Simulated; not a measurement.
**Ge vacancy in LaGe3Rh**

Level of theory: PBE, no spin polarisation, scalar-relativistic; plane waves to 420 eV (PAW set soft_2), k-mesh 3×3×3.

The relaxed host crystal (no gap at this level of theory):

```
Ge La Rh
1.0
    -2.23204    2.23204    5.07542
     2.23204   -2.23204    5.07542
     2.23204    2.23204   -5.07542
Ge La Rh
3 1 1
Direct
  0.34151 0.84151 0.50000
  0.84151 0.34151 0.50000
  0.00039 0.00039 0.00000
  0.57944 0.57944 0.00000
  0.23894 0.23894 0.00000
```

Supercell of 25 atoms, rows of the matrix [[2,1,2],[-1,1,1],[0,-2,-1]] times the cell vectors; Ge vacancy at (0.342, 0.842, 0.500) in fractions of the cell above. Atoms are relaxed at the host's cell.

Distances from the empty Ge site (Å), by shell of the perfect crystal:

```csv
shell,perfect crystal,"relaxed, charge 0"
2 Rh,2.46,2.50
2 Ge,2.75,2.71
4 Ge,3.16,3.10 (3.09 to 3.11)
2 La,3.29,3.33
```

```csv
charge,gap of the cell on the mesh (eV)
0,0.02
```

Formation energy of the neutral defect: 1.85 eV, taking atoms from and to the elements' standard states (no corrections for gases), so it belongs to those chemical potentials alone.

Relaxed cell at charge 0:

```
LaGe3Rh V_Ge charge 0
1.0
     2.2320    6.6961    5.0754
     6.6961   -2.2320   -5.0754
    -6.6961    2.2320   -5.0754
Ge La Rh
14 5 5
Direct
  0.1007 0.8581 0.5586
  0.4993 0.6579 0.1574
  0.7008 0.0589 0.9608
  0.8992 0.4600 0.7580
  0.4984 0.1616 0.6515
  0.3000 0.7574 0.8574
  0.6946 0.5548 0.4597
  0.9054 0.9650 0.2601
  0.1016 0.3531 0.0632
  0.1945 0.3963 0.7970
  0.0004 0.0025 0.0076
  0.4055 0.8025 0.6018
  0.5996 0.2072 0.4020
  0.8000 0.5981 0.1981
  0.1983 0.8149 0.2212
  0.0053 0.4202 0.4197
  0.4017 0.2229 0.0166
  0.5947 0.6143 0.8148
  0.8000 0.0175 0.6175
  0.1992 0.1590 0.5641
  0.0008 0.7655 0.7629
  0.4008 0.5649 0.3598
  0.5992 0.9621 0.1647
  0.8000 0.3580 0.9580
```

Caveats: small supercell, so energies and levels can be off by tenths of an eV; the atoms kept the symmetry of the start, so a distorted state could lie lower.

Wall time of the runs, where recorded: PBE single point (25 atoms), 11 s; PBE cell relaxation (5 atoms), 29 s; PBE relaxation (24 atoms), 1.8 min. They ran on 8 threads of Arm Neoverse V2. Launch command: `dft run input.yaml --threads 8 --pin off --max-ram 14336MiB --backend cpu --events-out ev --progress --plain --runs-dir out`. This isn't a like-for-like benchmark. The machines were shared, so the times are rough. The program was a development build.
